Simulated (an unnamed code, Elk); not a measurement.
**Fitting the PBEsol energy curve of Pb**

It takes space group Im-3m (No. 229, cubic). Conventional cell: a = 3.959 Å, b = 3.959 Å, c = 3.959 Å, α = 90.00°, β = 90.00°, γ = 90.00°. Around Pb (site symmetry m-3m) lie 8 Pb at 3.43 Å.

This isn't the form of Pb at room conditions, which is fcc.

The cell was scaled at fixed shape and fractions and run with Elk, all-electron APW+lo, large basis; PBEsol, k mesh 9 × 9 × 9 on the cell of 1 atom, fermi-dirac occupations of 0.05 eV, no spin polarisation, no spin-orbit coupling. Energies are those that the program minimises, any entropy of the smearing included. For a metal such a mesh isn't converged to the digits shown.

```tsv
V (Å³/atom)	energy over the lowest row (meV/atom)
29.1715	1.38
29.7922	0.00
30.4129	2.58
31.0336	8.41
31.6542	?
32.2749	28.45
32.8956	41.89
```

Problem. Fit the third-order Birch-Murnaghan form, give V0, B0 and B′, and predict the energy left open.

Solution. With y = (V0/V)^(2/3), E = E0 + (9 V0 B0/16) [(y - 1)³ B′ + (y - 1)² (6 - 4y)]. Least squares through the rows shown give V0 = 29.6841 Å³/atom, E0 = -0.03 meV, B0 = 48.81 GPa (1 eV/Å³ = 160.218 GPa) and B′ = 5.80, with a largest miss of 0.03 meV. At V = 31.6542 the form with these constants gives 17.19 meV; the run gave 17.15 meV an atom. Other set-ups at this level, from all their volumes (Å³/atom, GPa): unnamed code, all-electron LAPW, scalar-relativistic: V0 29.653, B0 48.94.

The fit describes a soft metal whose resistance to compression grows as the volume shrinks: B0 is 48.81 GPa and B′ is positive at 5.80. The softness fits the bonding expected of Pb. The 6s pair lies deep, held down by relativistic effects, and takes little part in bonding, which leaves two 6p electrons per atom to bind large cores. On compression, the rising kinetic energy of the valence electrons and the overlap repulsion outgrow this cohesion, so the curve is steeper on that side than under expansion.

The open point lies between fitted rows, so the close match of 17.19 with 17.15 meV confirms a smooth interpolation rather than the accuracy of the functional. The second set-up gives nearly the same V0 and B0, which suggests that neither depends much on the basis. B′ is less secure, since only one row lies below V0 and the stiffening under pressure is largely inferred from the expanded side. A minimum along this volume path also doesn't show that the bcc lattice would resist shear.

Wall times: PBEsol equation of state in the unnamed code, 21 s on one thread of Arm Neoverse V2. The hosts were shared, and the unnamed code was a development build.
